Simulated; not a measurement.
# LiCl: core levels

Wanted: core-level energies of LiCl, as photoemission would probe them. The cell is a computed entry of the Materials Project. Planned: a single point, then the dielectric response, then core holes.

Computed with an electronic-structure code (DFT, PBE, plane-wave PAW, default files, scalar-relativistic, unless a step's input says otherwise).

**Experimental background.**

A printed reference work, monograph reports, for a bulk crystal of LiCl: high-frequency dielectric constant 2.75.

The runs below are set against these values where they give the same quantity.

## (1) The starting structure

Symmetry: Fm-3m, No. 225, cubic system. The conventional cell has a = 5.084 Å, b = 5.084 Å, c = 5.084 Å, α = 90.00°, β = 90.00°, γ = 90.00°. Around Li (site symmetry m-3m) lie 6 Cl at 2.54 Å. Cl (site symmetry m-3m) is surrounded by 6 Li at 2.54 Å.

As a file:

```cif
data_structure
_symmetry_space_group_name_H-M 'P 1'
_symmetry_Int_Tables_number 1
_cell_length_a 3.5951
_cell_length_b 3.5951
_cell_length_c 3.5951
_cell_angle_alpha 60.000
_cell_angle_beta 60.000
_cell_angle_gamma 60.000
_cell_volume 32.86
loop_
_atom_site_label
_atom_site_type_symbol
_atom_site_fract_x
_atom_site_fract_y
_atom_site_fract_z
_atom_site_occupancy
Li1 Li 0.00000 0.00000 0.00000 1
Cl1 Cl 0.50000 0.50000 0.50000 1
```

## (2) Gradients at the starting positions

input.yaml reads:

```yaml
crystal:
  lattice:
    - [0.0, 2.542122339, 2.542122339]
    - [2.542122339, 0.0, 2.542122339]
    - [2.542122339, 2.542122339, 0.0]
  atoms:
    - { symbol: Li, position: [0.0, 0.0, 0.0] }
    - { symbol: Cl, position: [0.5, 0.5, 0.5] }
kpoints:
  mp_grid: { grid: [9, 9, 9] }
scf:
  occupations: { method: fermi_dirac, width: 0.02 }
hamiltonian:
  xc: pbe
  pseudopotentials: { kind: paw }
output:
  forces: true
  stress: true
  populations: true
  efg:
    quadrupole_moments_barn: { Li: -0.0401, Cl: -0.08112 }
    contact_densities: true
```

Launch:

```console
$ dft run input.yaml --threads 1 --pin off --max-ram 2560MiB --backend cpu --events-out ev --progress --plain --runs-dir out
```

The log of the run, cut to the lines that bear on the results:

```text
Warning: RAYON_NUM_THREADS=1 ignored (pool sized by the plan → 1); use --threads N
[...]
Pseudopotentials: kind: paw
Pseudopotential: Li, paw, valence charge 3, recommended cutoff 420 eV (normal), Li.paw
Pseudopotential: Cl, paw, valence charge 7, recommended cutoff 420 eV (normal), Cl.paw
Functional definition: PBE
[...]
Crystal: 2 atoms, lattice volume = 32.856 Å³
Basis set: ecut = 420 eV, 645 PW (Γ), exchange–correlation on 50×50×50 points (8 copies of the dense FFT grid, shifted against one another)
Bands: 9, of which v1, the nominal top of the filled ones, is band 5 counted from 1 (4 counted from 0)
Symmetry: 48 space group operations
Space group: Fm-3m (ITA 225), of the structure as read, at distance tolerance 3.2e-5 Å
k-points: 35 of 729
[...]
SCF iter   1: F=—  HF=-1287.828796 eV  |F-HF|=—  |Δ(HF+E_count)|=         —  Δρ=3.02e-4  dr2=3.16e-5  ethr=1.77e-3  ⟨swp⟩=7.3  Hψ=2265  notcnv=0
[...]
SCF iter   6: F=-1287.828645 eV  HF=-1287.828645 eV  |F-HF|=6.50e-8  |Δ(HF+E_count)|=   1.49e-7  Δρ=1.37e-5  dr2=9.08e-8  ethr=1.00e-9  ⟨swp⟩=2.8  Hψ=1077  notcnv=0
[...]
SCF converged after 6 iterations
Free energy (F): -1287.828645 eV
[...]
E sigma→0 (E₀):  -1287.828645 eV
Fermi energy:    5.208045 eV
[...]
--- Forces (eV/Å), atoms counted from 1 ---
  atom   1  Li    -0.00000000     0.00000000    -0.00000000
  atom   2  Cl     0.00000000    -0.00000000    -0.00000000
[...]
--- Stress (GPa, compression-positive) ---
        1.340663       0.000000       0.000000
       -0.000000       1.340663      -0.000000
        0.000000       0.000000       1.340663
  P = ⅓ Tr σ = 1.3407 GPa (13.407 kbar)
--- PAW observables at the nuclei: V_zz in 10²¹ V/m², potentials from the cell's mean, atoms counted from 1 ---
  atom   1  Li V_zz =    -0.000000   η = 0.0000   by run symmetry: forbidden   C_q = +0.0000 MHz
            electrostatic potential = -165.552179 V   contact ρ = 94.309618 e/Å³
  atom   2  Cl V_zz =    +0.000000   η = 0.0000   by run symmetry: forbidden   C_q = -0.0000 MHz
            electrostatic potential = -1773.290943 V   contact ρ = 24093.031929 e/Å³
--- Band table (eV; the first three rows and the last of 35) ---
  k-point 0: bands = ["-41.5210", "-11.5548", "1.9379", "1.9379", "1.9379", "8.4218", "13.7455", "13.7455", "13.7455"]
[...]
--- Löwdin populations: 2 sites ---
  site symbol       q [e]
     0     Li      2.3170
     1     Cl      7.6220
  spilling = 0.006099 (of n_electrons = 10.000000)
```

Run time: 1.8 s. Hardware: 1 thread of Arm Neoverse V1, shared host; peak memory 0.29 GiB.

The run ends with gap on the mesh 6.48 eV, largest force 0.000 eV/Å, pressure 1.3 GPa.

The printed gradients, by site:

| site | atoms | first shell | V_zz (10²¹ V/m²) | η | C_Q (MHz) |
| --- | --- | --- | --- | --- | --- |
| Li | 1 | 6 Cl at 2.54 Å | 0.00 | – | 0 (⁷Li) |
| Cl | 2 | 6 Li at 2.54 Å | 0.00 | – | 0 (³⁵Cl) |

C_Q = eQV_zz/h, which is 24.18 MHz for Q = 1 b and V_zz = 10²¹ V/m²; η = (V_xx − V_yy)/V_zz. Q values from Pyykkö, Mol. Phys. 116, 1328 (2018).

## (3) Response to an electric field

Edit input.yaml of step 2 so:

```diff
@@ -11,3 +11,3 @@
 scf:
-  occupations: { method: fermi_dirac, width: 0.02 }
+  occupations: { method: fixed }
 hamiltonian:
@@ -17,6 +17,3 @@
   forces: true
-  stress: true
-  populations: true
-  efg:
-    quadrupole_moments_barn: { Li: -0.0401, Cl: -0.08112 }
-    contact_densities: true
+dielectric:
+  field_mesh: kpoints
```

Launch:

```console
$ dft run input.yaml --threads 1 --pin off --max-ram 2560MiB --backend cpu --events-out ev --progress --plain --runs-dir out
```

The log of the run, cut to the lines that bear on the results:

```text
Warning: RAYON_NUM_THREADS=1 ignored (pool sized by the plan → 1); use --threads N
[...]
[... 4 set-up lines as earlier in the session ...]
[...]
Crystal: 2 atoms, lattice volume = 32.856 Å³
Basis set: ecut = 420 eV, 645 PW (Γ), exchange–correlation on 50×50×50 points (8 copies of the dense FFT grid, shifted against one another)
Bands: 9, of which v1, the nominal top of the filled ones, is band 5 counted from 1 (4 counted from 0)
[... 1 set-up line as earlier in the session ...]
k-points: 75 of 729 (irreducible under 8 space group operations, time reversal used)
[...]
SCF iter   1: F=—  HF=-1287.828762 eV  |F-HF|=—  |Δ(HF+E_count)|=         —  Δρ=2.40e-4  dr2=1.70e-5  ethr=1.77e-3  ⟨swp⟩=5.3  Hψ=4226  notcnv=0  defer=127
[...]
--- Dielectric response (ions clamped): 1 representative field direction + reference, on 75 of 729 k-points (Σ response iterations 7) ---
  k mesh reduced under 8 symmetry operations, with k and −k counted as one. Each operation leaves every solved perturbation unchanged. A smaller set is not considered because the run solves the response to a homogeneous field
  ε∞ (high-frequency dielectric tensor):
        2.995661    -0.000000    -0.000000
        0.000000     2.995661    -0.000000
        0.000000     0.000000     2.995661
  Born effective charges Z* (e; rows j = field, columns β = displacement):
    site 0:
         1.18071    0.00000    0.00000
        -0.00000    1.18071    0.00000
         0.00000    0.00000    1.18071
    site 1:
        -1.18071   -0.00000   -0.00000
         0.00000   -1.18071   -0.00000
         0.00000   -0.00000   -1.18071
  Z* charge neutrality: 8.390e-6 e pre-enforcement
  k-mesh period / interband length: 32.4 Å / 1.27 Å = 25.40 at k = (0.0000, 0.0000, 0.4444), direct gap 7.073 eV — 14 or more, which is no proof of convergence
```

Wall time 6 s (1 thread of Arm Neoverse V1, shared host); peak memory 0.32 GiB.

Principal values of ε∞: 3.00, 3.00, 3.00; mean 3.00.

| element | atoms | principal values of Z* (e) | mean |
| --- | --- | --- | --- |
| Li | 1 | +1.18, +1.18, +1.18 | +1.18 |
| Cl | 2 | -1.18, -1.18, -1.18 | -1.18 |

## (4) Core holes

input.yaml reads:

```yaml
crystal:
  lattice:
    - [0.0, 5.084244678, 5.084244678]
    - [5.084244678, 0.0, 5.084244678]
    - [5.084244678, 5.084244678, 0.0]
  atoms:
    - { symbol: Li, position: [0.0, 0.0, 0.0] }
    - { symbol: Li, position: [0.0, 0.0, 0.5] }
    - { symbol: Li, position: [0.0, 0.5, 0.0] }
    - { symbol: Li, position: [0.0, 0.5, 0.5] }
    - { symbol: Li, position: [0.5, 0.0, 0.0] }
    - { symbol: Li, position: [0.5, 0.0, 0.5] }
    - { symbol: Li, position: [0.5, 0.5, 0.0] }
    - { symbol: Li, position: [0.5, 0.5, 0.5] }
    - { symbol: Cl, position: [0.25, 0.25, 0.25] }
    - { symbol: Cl, position: [0.25, 0.25, 0.75] }
    - { symbol: Cl, position: [0.25, 0.75, 0.25] }
    - { symbol: Cl, position: [0.25, 0.75, 0.75] }
    - { symbol: Cl, position: [0.75, 0.25, 0.25] }
    - { symbol: Cl, position: [0.75, 0.25, 0.75] }
    - { symbol: Cl, position: [0.75, 0.75, 0.25] }
    - { symbol: Cl, position: [0.75, 0.75, 0.75] }
kpoints:
  mp_grid: { grid: [3, 3, 3] }
scf:
  occupations: { method: fixed }
hamiltonian:
  xc: pbe
  pseudopotentials: { kind: paw }
output:
  forces: true
  efg:
    quadrupole_moments_barn: { Li: -0.0401, Cl: -0.08112 }
    contact_densities: true
  core_levels:
    shells: { Cl: "2p" }
    counted_from: valence_top
    eps_inf: [2.996, 2.996, 2.996]
```

Launch:

```console
$ dft run input.yaml --threads 1 --pin off --max-ram 2560MiB --backend cpu --events-out ev --progress --plain --runs-dir out
```

The log of the run, cut to the lines that bear on the results:

```text
Warning: RAYON_NUM_THREADS=1 ignored (pool sized by the plan → 1); use --threads N
[...]
[... 4 set-up lines as earlier in the session ...]
[...]
Crystal: 16 atoms, lattice volume = 262.851 Å³
Basis set: ecut = 420 eV, 5065 PW (Γ), exchange–correlation on 100×100×100 points (8 copies of the dense FFT grid, shifted against one another)
Bands: 56, of which v1, the nominal top of the filled ones, is band 40 counted from 1 (39 counted from 0)
Symmetry: 384 space group operations
Space group: Fm-3m (ITA 225), of the structure as read, at distance tolerance 6.4e-5 Å
k-points: 4 of 27
[...]
SCF iter   1: F=—  HF=-10302.631744 eV  |F-HF|=—  |Δ(HF+E_count)|=         —  Δρ=2.82e-4  dr2=1.44e-4  ethr=1.77e-3  ⟨swp⟩=4.5  Hψ=766  notcnv=0  defer=53
[...]
            electrostatic potential = -1773.290293 V   contact ρ = 24093.026689 e/Å³
[...]
            electrostatic potential = -1773.290293 V   contact ρ = 24093.026689 e/Å³
--- Band table (eV) ---
[...]
--- Core levels from the valence top (as output.core_levels.counted_from types it; a hole's nearest image at 7.2 Å) ---
  the holes have spin, beside a run without
  atom         alike  shell      binding/eV   shift/eV difference/eV images/eV   SCF
  Cl 8             8     2p         196.954     +0.000       193.865    +1.084     9
  the dataset of Cl with a 2p hole: scattering error 0.000 eV (0.001 eV in the local channel); free atom: scalar-relativistic, large and small components
  the two lines of Cl's 2p: 2p1/2 +1.086 eV and 2p3/2 -0.543 eV off its levels, 1 : 2 in strength
  Cl 8 2p: small_cell
  the highest filled level without a hole stands at 1.9384 eV, at the point (0.0000, 0.0000, 0.0000)
  Cl 8 2p: the alignment adds +0.0677 eV (standard deviation 0.1218 over 9 far atoms)
  a level is its difference with the images' term at an eps_inf of 2.996, the alignment and the highest filled level
```

It took 18 s on 1 thread of Arm Neoverse V1, shared host; peak memory 0.62 GiB.

Binding energies from the valence-band top:

| atom | shell | alike | binding, weighted centre (eV) | shift (eV) | image term (eV) | lines (eV) |
| --- | --- | --- | --- | --- | --- | --- |
| Cl 9 | 2p | 8 | 196.95 | +0.00 | 1.08 | 2p1/2 198.04, 2p3/2 196.41 |

Atoms are counted from 1 here and from 0 in the log's table.

Simulated Cl 2p line (Gaussians 0.7 eV wide):

binding energy (eV), intensity and a bar:
```
   193.91          0 
   194.27          0 
   194.60          0 
   194.95          0 
   195.31          0 
   195.66          4 #
   196.00         38 ############
   196.35         98 ##############################
   196.70         61 ###################
   197.06          9 ###
   197.39          5 ##
   197.75         31 #########
   198.10         49 ###############
   198.46         19 ######
   198.79          2 #
   199.14          0 
   199.50          0 
   199.85          0 
   200.19          0 
   200.54          0
```

## (5) What came out

| quantity | value |
| --- | --- |
| ε∞, principal values | 3.00, 3.00, 3.00 |
| Cl 2p binding energy (weighted centre of the two lines) | 196.95 eV; offsets 2p1/2 +1.09 eV, 2p3/2 -0.54 eV |
| state (step 2) | gap on the mesh 6.48 eV, largest force 0.000 eV/Å, pressure 1.3 GPa |
| V_zz by site, step 2 (10²¹ V/m²) | all zero by symmetry |
| contact density, step 2 (a₀⁻³) | Li 14.0, Cl 3570.2 |

In words: The electronic dielectric constant averages 3.0. The levels are counted from the valence top. Absolute values at this level can be off by an eV or more. Multiplets and satellites aren't calculated. A hole's nearest image is 7.2 Å away in this 16-atom cell. The program doubts some values: the cell is too small to check the potential alignment (Cl). All gradients vanish by symmetry in step 2. Measured ε∞ of LiCl: 2.75 (a printed reference work, monograph). This calculation gives 3.00 (+8.9 %).
